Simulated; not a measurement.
## HgTe: pressure against volume per atom

Results calculated with an electronic-structure code, not measured. Periodic Kohn-Sham DFT of a crystal at fixed atoms; pressure and stress are positive in compression; the energy is the free energy less that of spherical unpolarised free atoms; site moments are those in the method's own spheres, positive along +z.

Cell of the first row (space group Fm-3m, No. 225):
```
cell vectors (Å)
   0.0000     2.8619     2.8619
   2.8619     0.0000     2.8619
   2.8619     2.8619     0.0000
atoms (fractions of the cell vectors)
Hg  0.00000  0.00000  0.00000
Te  0.50000  0.50000  0.50000
```

Settings of every row: method frozen-core PAW; functional LDA; relativity scalar; k mesh 10x10x10; filling fermi-dirac; smearing width 0.08 eV; wave cutoff 420 eV; paw set soft_2.

Atom start moment: 0 on all atoms.

Limits: PAW files made with PBE; no spin-orbit coupling on heavy atoms.

```
row  volume per atom (Å³)  pressure (GPa)
  1                23.439          10.043
  2                23.452           9.982
  3                23.938           7.724
  4                24.437           5.665
  5                24.686               ?
  6                24.935           3.836
  7                25.185           3.001
  8                25.434           2.213
  9                25.933           0.774
 10                26.432          -0.503
```

Question: what pressure should row 5 give?

Worked fit of pressure. Take u = (V_r/V)^(2/3) − 1 with V_r = 24.935 Å³ an atom, which is twice the finite (Eulerian) strain; such expansions in the strain, on which the Birch-Murnaghan equation of state is built, carry the rest volume and the bulk modulus. The shown rows have u = 0.04211, 0.04172, 0.02758, 0.01354, 0, -0.00663, -0.01312, -0.02582, -0.03812. Least squares give pressure = 3.8376 + 129.151 × u + 416.43 × u² + 404 × u³ GPa; a parabola predicts inner rows, each left out in turn, worse (root mean square 0.0073 against 0.0022 GPa). The rows lie off it by -0.002, 0.002, -0.001, 0.001, -0.002, 0.001, -0.001, 0.000, 0.000. The pressure vanishes at u = -0.0331, or V = 26.23 Å³ an atom, and there the bulk modulus at fixed shape and fractions is B = −V dP/dV = (2/3)(1 + u) dP/du = 66.3 GPa. The withheld row has u = 0.00671, so the fit gives 3.8376 + 129.151 × (0.00671) + 416.43 × (0.00671)² + 404 × (0.00671)³ = 4.723 GPa.

The calculation gave 4.723 GPa. The fit meets it to the printed digit.

Run times: 10 timed runs behind this (inputs of 2 atoms) took 4.9 to 16 s of wall time each (median 5.4 s), on one thread of Arm Neoverse V1. Launch command: `dft run input.yaml --threads 1 --pin off --max-ram 3072MiB --backend cpu --events-out ev --progress --plain --runs-dir out`. The hosts were shared, and the program was a development build.
